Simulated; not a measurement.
## How the field gradients follow the size of the cell in Na3YCl6

Reference cell: a refined structure from the COD, its atoms then relaxed with PBE in this cell.

Space group P2_1/c (No. 14); a = 6.8558, b = 7.2550, c = 12.1574 Å, β = 123.45°.

| site | Wyckoff | site symmetry | x | y | z |
| --- | --- | --- | --- | --- | --- |
| Na1 | 4e | 1 | 0.2876 | 0.5791 | 0.7600 |
| Na5 | 2b | -1 | 0.5000 | 0.0000 | 0.0000 |
| Y | 2c | -1 | 0.0000 | 0.5000 | 0.0000 |
| Cl9 | 4e | 1 | 0.9036 | 0.4333 | 0.7603 |
| Cl13 | 4e | 1 | 0.2505 | 0.1942 | 0.0806 |
| Cl17 | 4e | 1 | 0.3811 | 0.6801 | 0.0658 |

One atom of each set is listed.

Level of theory: DFT, PBE, plane waves and PAW, scalar-relativistic, 420 eV cutoff, Γ-centred 5×4×3 k-points, Fermi–Dirac smearing 0.02 eV.

The cell is scaled uniformly, and the ions keep their fractional positions. Five of the sites with a gradient are followed.

**Question.** How do the gradients (10²¹ V/m²) respond?

**Answer.** 

| V/V₀ | Na1 V_zz (η) | Na5 V_zz (η) | Y V_zz (η) | Cl9 V_zz (η) | Cl13 V_zz (η) |
| --- | --- | --- | --- | --- | --- |
| 1.00 | -0.53 (0.65) | 0.35 (0.51) | 1.34 (0.95) | -3.49 (0.93) | 4.23 (0.35) |
| 1.01 | -0.53 (0.65) | 0.34 (0.51) | 1.32 (0.94) | -3.56 (0.95) | 4.35 (0.34) |
| 1.02 | -0.52 (0.66) | 0.34 (0.50) | 1.31 (0.94) | -3.62 (0.97) | 4.47 (0.33) |
| 1.06 | -0.49 (0.65) | 0.31 (0.49) | 1.26 (0.93) | 3.96 (0.95) | 4.90 (0.30) |

Logarithmic slopes d ln|V_zz|/d ln V over the series, for the sites that change steadily: Na1 -1.6, Na5 -1.8, Y -1.1, Cl13 2.5. Point charges on a uniformly scaled lattice would give −1; charge that moves in the bonds makes the difference.

The atoms aren't relaxed in the scaled cells (forces up to 0.28 eV/Å): every bond scales with the cell, where a real crystal would keep its stiff bonds nearly fixed.

Without spin–orbit coupling (the program notes it for Y) the gradients can shift by some per cent, and by up to a factor of two, as the program warns. On some sites the largest principal value moves to another axis along the series, and the sign of V_zz can flip with it.

Timing: 4 timed runs behind this (inputs of 20 atoms) took 78 s to 4.2 min of wall time each, on one thread of Arm Neoverse V2. Launch command: `dft run input.yaml --threads 1 --pin off --max-ram 3072MiB --backend cpu --events-out ev --progress --plain --runs-dir out`. The hosts were shared with other jobs. The program was a development build.
